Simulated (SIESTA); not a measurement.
The system is ZrO2.

```xyz
12
Lattice="5.2600 0.0000 0.0000 0.0000 5.0680 0.0000 0.0000 0.0000 5.0770" Properties=species:S:1:pos:R:3 pbc="T T T"
Zr    2.7878    3.7148    1.2692
Zr    2.4722    1.3532    3.8077
Zr    0.1578    1.3532    1.2692
Zr    5.1022    3.7148    3.8077
O     3.8345    2.3465    2.5385
O     1.4255    2.7215    0.0000
O     1.2045    2.7215    2.5385
O     4.0555    2.3465    0.0000
O     4.5289    4.7234    2.0003
O     0.7311    0.3446    4.5388
O     1.8989    0.3446    2.0003
O     3.3611    4.7234    4.5388
```

Measurements of this composition are mostly on another form, of space group No. 14.

* Program: SIESTA 5.4.2
* Task: single point
* Functional: PBE
* Potentials or basis: PseudoDojo 0.4 standard (PBE files)
* Basis: DZP (energy shift 0.003 Ry; two zetas on semicore shells)
* Grid cutoff: 800 Ry
* Energy shift: 0.003 Ry
* k mesh: 5 × 5 × 5
* Occupations: fermi-dirac, width 0.05 eV
* Spin: no spin polarisation

On this cell: pressure 11.7 GPa; largest force 0.283 eV/Å; band gap on the k mesh 3.69 eV, indirect (least direct gap 3.86 eV).

The same run follows on a disturbed copy (atoms moved at random, drawn with an rms of 0.05 Å):

```xyz
12
Lattice="5.2600 0.0000 0.0000 0.0000 5.0680 0.0000 0.0000 0.0000 5.0770" Properties=species:S:1:pos:R:3 pbc="T T T"
Zr    2.7838    3.6928    1.2670
Zr    2.4398    1.3536    3.8341
Zr    0.1279    1.2965    1.3039
Zr    5.1464    3.6852    3.8257
O     3.8267    2.3988    2.4967
O     1.4565    2.7306    0.0136
O     1.2308    2.6883    2.5725
O     4.0728    2.3805    0.0005
O     4.5847    4.7189    2.0415
O     0.7470    0.4331    4.5748
O     1.8897    0.3415    2.0139
O     3.3426    4.7617    4.5261
```

Question: What does the disturbed cell give?

Answer: The energy moves by +22.7 meV/atom; pressure 13.1 GPa; largest force 1.887 eV/Å; band gap on the k mesh 3.69 eV, indirect (least direct gap 3.91 eV).

Forces on the atoms (eV/Å):
```
Zr   0.028  0.921  0.210
Zr   1.192  0.225 -0.391
Zr   0.294  1.009 -0.020
Zr  -0.339  0.828  0.259
O    0.447 -0.761  0.857
O   -0.658  0.474  0.114
O   -0.387  0.345 -0.517
O   -0.171 -0.239 -0.306
O   -0.486 -0.329 -0.095
O   -1.065 -1.479 -0.488
O    0.553 -0.326  0.014
O    0.595 -0.667  0.365
```

Stress tensor (GPa, compression positive):
```
12.82 -0.58 -0.26
-0.58 13.78 -1.35
-0.26 -1.35 12.57
```

Caveats: an odd mesh through Γ misses points on the zone boundary, where band edges often lie; the basis of atomic orbitals isn't converged, which shifts pressures, moduli and gaps.

Of two timed runs behind this (PBE single point; inputs of 12 atoms), the shorter needed 5.2 min of wall time and the longer 5.4 min, on one thread of Arm Neoverse V1. Launch command: `siesta ZrO2.fdf > ZrO2.out 2>&1`. The hosts were shared with other jobs, which can slow a run.
